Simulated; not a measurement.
# TiTeSe (P3m1): equation of state

Aim: energy against volume of TiTeSe in PBEsol, for its equilibrium volume and stiffness.

Everything below comes from runs of the program. Logs are shortened: lines on timing, memory, paths and dates and some standing lists are left out, and cuts for length are marked.

## 1. Starting point

The structure is trigonal, space group P3m1 (No. 156). The conventional cell has a = 3.685 Å, b = 3.685 Å, c = 6.635 Å, α = 90.00°, β = 90.00°, γ = 120.00°. Te (site symmetry 3m) has 3 Ti at 2.79 Å as nearest neighbours. Se (site symmetry 3m) has 3 Ti at 2.54 Å as nearest neighbours. Ti (site symmetry 3m) is surrounded by 3 Se at 2.54 Å and 3 Te at 2.79 Å.

The cell comes from a database or a generator and needn't be the stable form of this composition.

## 2. Single point, PBEsol, 24.45 Å³/atom (volume scaled by 0.94)

The input, input.yaml:

```yaml
crystal:
  lattice:
    - [3.609900111, 0.0, 0.0]
    - [-1.8049500555, 3.1262652012, 0.0]
    - [0.0, 0.0, 6.4993095274]
  atoms:
    - { symbol: Te, position: [0.6666666667, 0.3333333333, 0.25166794] }
    - { symbol: Se, position: [0.3333333333, 0.6666666667, 0.76961768] }
    - { symbol: Ti, position: [0.0, 0.0, 0.97871539] }
hamiltonian:
  xc: pbesol
  pseudopotentials: { kind: paw }
kpoints:
  mp_grid: { grid: [8, 8, 4] }
scf:
  occupations: { method: fermi_dirac, width: 0.05 }
output:
  forces: true
  stress: true
  eigenvalues: true
  write_density: true
  write_potential: true
  elf: true
  volumetric_format: npy
```

Potentials or basis: built-in PAW.

Run with:

```
$ dft run input.yaml --threads 2 --pin off --max-ram 5632MiB --backend cpu --events-out ev --progress --plain --runs-dir out
```

The program printed:

```text
Warning: RAYON_NUM_THREADS=2 ignored (pool sized by the plan → 2); use --threads N
Engine: dft, aarch64-unknown-linux-gnu
Pseudopotentials: kind: paw
Pseudopotential: Te, paw, valence charge 16, recommended cutoff 420 eV (normal), Te.paw
Pseudopotential: Se, paw, valence charge 16, recommended cutoff 420 eV (normal), Se.paw
Pseudopotential: Ti, paw, valence charge 12, recommended cutoff 420 eV (normal), Ti.paw
Functional definition: PBEsol
  exchange = pbesol_x
  correlation = pbesol_c
Crystal: 3 atoms, lattice volume = 73.348 Å³
Basis set: ecut = 420 eV, 1413 PW (Γ), exchange–correlation on 50×50×90 points (8 copies of the dense FFT grid, shifted against one another)
Bands: 27, of which v1, the nominal top of the filled ones, is band 22 counted from 1 (21 counted from 0)
Symmetry: 6 space group operations
Space group: P3m1 (ITA 156), of the structure as read, at distance tolerance 4.2e-5 Å
k-points: 35 of 256 (time reversal used)
Non-local potential: Te, projectors of the file, l = 0: 2, l = 1: 2, l = 2: 2, l = 3: 2
Non-local potential: Se, projectors of the file, l = 0: 2, l = 1: 2, l = 2: 3, l = 3: 1
Non-local potential: Ti, projectors of the file, l = 0: 3, l = 1: 2, l = 2: 3, l = 3: 1
PAW form: soft (Blöchl's): semilocal exchange-correlation on the pseudo side does not see the compensation charge
PAW frozen core: Te, regenerated for the run's functional, and the local potential with it (the file was generated under x = pbe(κ = 0.804, μ = 0.2195149727645171), c = pbe(β = 0.06672455060314922))
PAW frozen core: Se, regenerated for the run's functional, and the local potential with it (the file was generated under x = pbe(κ = 0.804, μ = 0.2195149727645171), c = pbe(β = 0.06672455060314922))
PAW frozen core: Ti, regenerated for the run's functional, and the local potential with it (the file was generated under x = pbe(κ = 0.804, μ = 0.2195149727645171), c = pbe(β = 0.06672455060314922))
PAW one-centre angular grid: Te, 590 points (default); XC on 64 Gauss nodes
PAW one-centre angular grid: Se, 590 points (default); XC on 64 Gauss nodes
PAW one-centre angular grid: Ti, 590 points (default); XC on 64 Gauss nodes
Initial density: superposition of atomic densities (neutral atoms: chi_scale 0, normalization atom), corrected by the library's trained network
Initial wavefunctions: pseudopotential atomic-orbital guess
Functional: x = pbesol(κ = 0.804, μ = 0.12345679012345678), c = pbesol(β = 0.046)
SCF iter   1: F=—  HF=-14802.403164 eV  |F-HF|=—  |Δ(HF+E_count)|=         —  Δρ=5.34e-3  dr2=3.36e-2  ethr=1.77e-3  ⟨swp⟩=6.1  Hψ=4171  notcnv=0
preconditioner: auto → LDOS  [metal: Δε(μ)=0.102 eV  Ē_g=7.001 eV  σ=0.050 eV  W_gap=0.43  n_scr=22 (ndim 8)  ℏωp=17.3 eV  f_vac=0.050  D(μ)=1.04/eV (n_scr^D=2)  β→1.0]
SCF iter   2: F=—  HF=-14802.404592 eV  |F-HF|=—  |Δ(HF+E_count)|=   1.43e-3  Δρ=6.24e-3  dr2=5.67e-2  ethr=7.64e-5  ⟨swp⟩=2.5  Hψ=1951  notcnv=0
SCF iter   3: F=—  HF=-14802.396492 eV  |F-HF|=—  |Δ(HF+E_count)|=   8.10e-3  Δρ=1.17e-3  dr2=2.89e-3  ethr=7.64e-5  ⟨swp⟩=2.2  Hψ=1391  notcnv=0
SCF iter   4: F=—  HF=-14802.396172 eV  |F-HF|=—  |Δ(HF+E_count)|=   3.20e-4  Δρ=2.30e-4  dr2=9.04e-5  ethr=6.58e-6  ⟨swp⟩=2.0  Hψ=1134  notcnv=0
SCF iter   5: F=—  HF=-14802.396140 eV  |F-HF|=—  |Δ(HF+E_count)|=   3.24e-5  Δρ=5.55e-5  dr2=2.46e-6  ethr=2.06e-7  ⟨swp⟩=2.0  Hψ=1503  notcnv=0
SCF iter   6: F=-14802.396139 eV  HF=-14802.396139 eV  |F-HF|=2.59e-8  |Δ(HF+E_count)|=   3.43e-7  Δρ=1.26e-5  dr2=6.95e-8  ethr=2.27e-10  ⟨swp⟩=8.2  Hψ=6901  notcnv=0
SCF 1 converged in 6 iterations: F = -14802.396139 eV  dr2 = 6.95e-8
SCF converged after 6 iterations
Free energy (F): -14802.396139 eV
Harris-Foulkes:  -14802.396139 eV  (|F-HF|=2.59e-8)
Internal energy: -14802.386562 eV  (E = F + TS)
E sigma→0 (E₀):  -14802.391350 eV
Entropy (-TS):   -0.009578 eV (-3.193 meV/atom)
Fermi energy:    9.750949 eV
--- Per-component energies (eV) ---
  E_band       = -806.660168
  E_kinetic    = 574.128141
  E_local      = -4985.332280  (includes V_loc(G=0)·N_el)
  E_nonlocal   = -891.810290
  E_hartree    = 2577.214288
  E_xc         = -325.111033
  E_vxc        = -326.015269  (∫ρ·V_xc dr)
  E_paw        = -7474.623238  (= ΣΔE_a)
  E_vpaw       = -332.057492  (= ΣTr[D̂ρ^β])
  E_aug_tail   = -0.000652  (compensation charges beyond the density's cutoff)
  E_ewald      = -4278.374148
  E_core_change = 1.522650  (= ΣΔE_core)
  E_smearing   = -0.009578  (= −TS)
  E_closure    = -0.000000  (closes the sum)
  Σ components = -14802.396139   (vs F -14802.396139, Δ=0.00e0)
--- Forces (eV/Å), atoms counted from 1 ---
  atom   1  Te    -0.00000000     0.00000000     0.62149233
  atom   2  Se     0.00000000    -0.00000000    -0.52352251
  atom   3  Ti     0.00000000    -0.00000000    -0.09806288
  max |Σ_I F_I| component: 9.31e-5 eV/Å
--- Stress (GPa, compression-positive) ---
        1.042950       0.000000       0.000000
        0.000000       1.042950      -0.000000
        0.000000      -0.000000       2.917894
  P = ⅓ Tr σ = 1.6679 GPa (16.679 kbar)
--- Band table (eV; the first three rows and the last of 35) ---
  k-point 0: bands = ["-47.4399", "-37.7957", "-37.7957", "-37.7897", "-37.7844", "-37.7844", "-26.6560", "-26.6560", "-26.5998", "-26.5998", "-26.5784", "-23.7986", "-23.7986", "-23.7889", "-3.9738", "-1.9678", "4.4555", "7.2957", "7.2957", "9.2881", "10.1329", "10.1329", "10.6586", "10.8261", "10.8261", "13.4138", "13.4138"]
  k-point 1: bands = ["-47.4399", "-37.7957", "-37.7957", "-37.7897", "-37.7844", "-37.7844", "-26.6560", "-26.6560", "-26.5998", "-26.5998", "-26.5784", "-23.7986", "-23.7986", "-23.7889", "-3.9215", "-2.0909", "4.9283", "7.3060", "7.3060", "8.3008", "10.1292", "10.1292", "10.7608", "10.7608", "10.8943", "13.5228", "13.5228"]
  k-point 2: bands = ["-47.4399", "-37.7957", "-37.7957", "-37.7897", "-37.7844", "-37.7844", "-26.6560", "-26.6560", "-26.5998", "-26.5998", "-26.5784", "-23.7986", "-23.7986", "-23.7889", "-3.8634", "-2.2162", "5.6993", "7.1985", "7.3164", "7.3164", "10.1256", "10.1256", "10.6987", "10.6987", "10.9956", "13.6314", "13.6314"]
  k-point 34: bands = ["-47.4337", "-37.7958", "-37.7949", "-37.7890", "-37.7840", "-37.7836", "-26.6508", "-26.6441", "-26.6065", "-26.6037", "-26.5699", "-23.8647", "-23.8416", "-23.7614", "-2.8344", "-0.5192", "5.0428", "5.3892", "6.1568", "6.7271", "7.6633", "7.8709", "10.5164", "10.9785", "11.0338", "12.4301", "13.4728"]
```

Run time: 7.4 s. Hardware: 2 threads of Arm Neoverse N1, shared host; peak memory 0.38 GiB.

What came out:

| Property | Result |
| --- | --- |
| Free energy | -14802.3961 eV |
| Pressure | 1.7 GPa |
| Largest force | 0.621 eV/Å |
| Band gap on the k mesh | none (metal or under the smearing width) |

Caveat: this functional lacks dispersion, which binds the layers, so the pressure and a relaxed spacing across them are unreliable; the PAW data sets come from PBE, with cores solved anew for the run's functional, which leaves a small shift of forces and pressure.

## 3. Single point, PBEsol, 24.97 Å³/atom (volume scaled by 0.96)

Edit input.yaml of step 2 so:

```diff
@@ -2,5 +2,5 @@
   lattice:
-    - [3.609900111, 0.0, 0.0]
-    - [-1.8049500555, 3.1262652012, 0.0]
-    - [0.0, 0.0, 6.4993095274]
+    - [3.6353227804, 0.0, 0.0]
+    - [-1.8176613902, 3.1482818788, 0.0]
+    - [0.0, 0.0, 6.5450808208]
   atoms:
```

Potentials or basis: built-in PAW.

Run with:

```
$ dft run input.yaml --threads 2 --pin off --max-ram 5632MiB --backend cpu --events-out ev --progress --plain --runs-dir out
```

Wall time 8.9 s (2 threads of Arm Neoverse N1, shared host); peak memory 0.38 GiB.

The run converged. Its results:

```yaml
Free_energy: -14802.4045 eV
Pressure: 0.1 GPa
Largest_force: 0.396 eV/Å
Band_gap_on_the_k_mesh: none (metal or under the smearing width)
```

Caveat: this functional lacks dispersion, which binds the layers, so the pressure and a relaxed spacing across them are unreliable; the PAW data sets come from PBE, with cores solved anew for the run's functional, which leaves a small shift of forces and pressure.

## 4. Single point, PBEsol, 25.49 Å³/atom (volume scaled by 0.98)

Edit input.yaml of step 3 so:

```diff
@@ -2,5 +2,5 @@
   lattice:
-    - [3.6353227804, 0.0, 0.0]
-    - [-1.8176613902, 3.1482818788, 0.0]
-    - [0.0, 0.0, 6.5450808208]
+    - [3.6603947643, 0.0, 0.0]
+    - [-1.8301973821, 3.1699948537, 0.0]
+    - [0.0, 0.0, 6.5902207356]
   atoms:
```

Run with:

```
$ dft run input.yaml --threads 2 --pin off --max-ram 5632MiB --backend cpu --events-out ev --progress --plain --runs-dir out
```

Wall time 8 s (2 threads of Arm Neoverse N1, shared host); peak memory 0.38 GiB.

The run converged. Its results:

- Free energy: -14802.3980 eV
- Pressure: -1.4 GPa
- Largest force: 0.186 eV/Å
- Band gap on the k mesh: none (metal or under the smearing width)

Caveat: this functional lacks dispersion, which binds the layers, so the pressure and a relaxed spacing across them are unreliable; the PAW data sets come from PBE, with cores solved anew for the run's functional, which leaves a small shift of forces and pressure.

## 5. Single point, PBEsol, 26.01 Å³/atom

Edit input.yaml of step 4 so:

```diff
@@ -2,5 +2,5 @@
   lattice:
-    - [3.6603947643, 0.0, 0.0]
-    - [-1.8301973821, 3.1699948537, 0.0]
-    - [0.0, 0.0, 6.5902207356]
+    - [3.6851279116, 0.0, 0.0]
+    - [-1.8425639558, 3.1914143876, 0.0]
+    - [0.0, 0.0, 6.6347506049]
   atoms:
@@ -20,5 +20 @@
   eigenvalues: true
-  write_density: true
-  write_potential: true
-  elf: true
-  volumetric_format: npy
```

Run with:

```
$ dft run input.yaml --threads 2 --pin off --max-ram 5632MiB --backend cpu --events-out ev --progress --plain --runs-dir out
```

Run time: 5.9 s. Hardware: 2 threads of Arm Neoverse N1, shared host; peak memory 0.37 GiB.

Results (log left out):

| Property | Result |
| --- | --- |
| Free energy | -14802.3783 eV |
| Pressure | -2.7 GPa |
| Largest force | 0.103 eV/Å |
| Band gap on the k mesh | none (metal or under the smearing width) |

Caveat: this functional lacks dispersion, which binds the layers, so the pressure and a relaxed spacing across them are unreliable; the PAW data sets come from PBE, with cores solved anew for the run's functional, which leaves a small shift of forces and pressure.

## 6. Single point, PBEsol, 26.53 Å³/atom (volume scaled by 1.02)

Edit input.yaml of step 5 so:

```diff
@@ -2,5 +2,5 @@
   lattice:
-    - [3.6851279116, 0.0, 0.0]
-    - [-1.8425639558, 3.1914143876, 0.0]
-    - [0.0, 0.0, 6.6347506049]
+    - [3.7095334435, 0.0, 0.0]
+    - [-1.8547667217, 3.2125501982, 0.0]
+    - [0.0, 0.0, 6.6786906312]
   atoms:
```

Potentials or basis: built-in PAW.

Run with:

```
$ dft run input.yaml --threads 2 --pin off --max-ram 5632MiB --backend cpu --events-out ev --progress --plain --runs-dir out
```

Run time: 6 s. Hardware: 2 threads of Arm Neoverse N1, shared host; peak memory 0.37 GiB.

Results (log left out):

- Free energy: -14802.3467 eV
- Pressure: -3.8 GPa
- Largest force: 0.283 eV/Å
- Band gap on the k mesh: none (metal or under the smearing width)

Caveat: this functional lacks dispersion, which binds the layers, so the pressure and a relaxed spacing across them are unreliable; the PAW data sets come from PBE, with cores solved anew for the run's functional, which leaves a small shift of forces and pressure.

## 7. Single point, PBEsol, 27.05 Å³/atom (volume scaled by 1.04)

Edit input.yaml of step 6 so:

```diff
@@ -2,5 +2,5 @@
   lattice:
-    - [3.7095334435, 0.0, 0.0]
-    - [-1.8547667217, 3.2125501982, 0.0]
-    - [0.0, 0.0, 6.6786906312]
+    - [3.7336219979, 0.0, 0.0]
+    - [-1.866810999, 3.2334114983, 0.0]
+    - [0.0, 0.0, 6.7220599674]
   atoms:
@@ -20 +20,5 @@
   eigenvalues: true
+  write_density: true
+  write_potential: true
+  elf: true
+  volumetric_format: npy
```

Run with:

```
$ dft run input.yaml --threads 2 --pin off --max-ram 5632MiB --backend cpu --events-out ev --progress --plain --runs-dir out
```

Run time: 8.3 s. Hardware: 2 threads of Arm Neoverse N1, shared host; peak memory 0.38 GiB.

The run converged. Its results:

```yaml
Free_energy: -14802.3043 eV
Pressure: -4.9 GPa
Largest_force: 0.450 eV/Å
Band_gap_on_the_k_mesh: none (metal or under the smearing width)
```

Caveat: this functional lacks dispersion, which binds the layers, so the pressure and a relaxed spacing across them are unreliable; the PAW data sets come from PBE, with cores solved anew for the run's functional, which leaves a small shift of forces and pressure.

## 8. Single point, PBEsol, 27.57 Å³/atom (volume scaled by 1.06)

Edit input.yaml of step 7 so:

```diff
@@ -2,5 +2,5 @@
   lattice:
-    - [3.7336219979, 0.0, 0.0]
-    - [-1.866810999, 3.2334114983, 0.0]
-    - [0.0, 0.0, 6.7220599674]
+    - [3.7574036709, 0.0, 0.0]
+    - [-1.8787018355, 3.2540070313, 0.0]
+    - [0.0, 0.0, 6.7648767903]
   atoms:
@@ -20,5 +20 @@
   eigenvalues: true
-  write_density: true
-  write_potential: true
-  elf: true
-  volumetric_format: npy
```

Run with:

```
$ dft run input.yaml --threads 2 --pin off --max-ram 5632MiB --backend cpu --events-out ev --progress --plain --runs-dir out
```

It took 6.1 s on 2 threads of Arm Neoverse N1, shared host; peak memory 0.38 GiB.

Results (log left out):

```yaml
Free_energy: -14802.2523 eV
Pressure: -5.8 GPa
Largest_force: 0.605 eV/Å
Band_gap_on_the_k_mesh: none (metal or under the smearing width)
```

Caveat: this functional lacks dispersion, which binds the layers, so the pressure and a relaxed spacing across them are unreliable; the PAW data sets come from PBE, with cores solved anew for the run's functional, which leaves a small shift of forces and pressure.

## 9. Equation of state, PBEsol

Potentials or basis: built-in PAW.

No new run: the results of the series are fitted here.

What came out:

* Equilibrium volume: 24.99 Å³/atom
* Bulk modulus at fixed shape and positions: 72 GPa
* Pressure derivative of the bulk modulus: 4.2

Energy against volume, from the lowest point:
```
volume (Å³/atom)  energy (meV/atom)
          24.449               2.78
          24.970               0.00
          25.490               2.15
          26.010               8.72
          26.530              19.26
          27.050              33.38
          27.571              50.71
```

Caveat: the cell was scaled at fixed shape and fractional positions, which overstates the stiffness of a crystal with free parameters, most of all of layers and chains; this functional lacks dispersion, which binds the layers, so the pressure and a relaxed spacing across them are unreliable. The run has no spin-orbit coupling, so splittings on Te are missing.
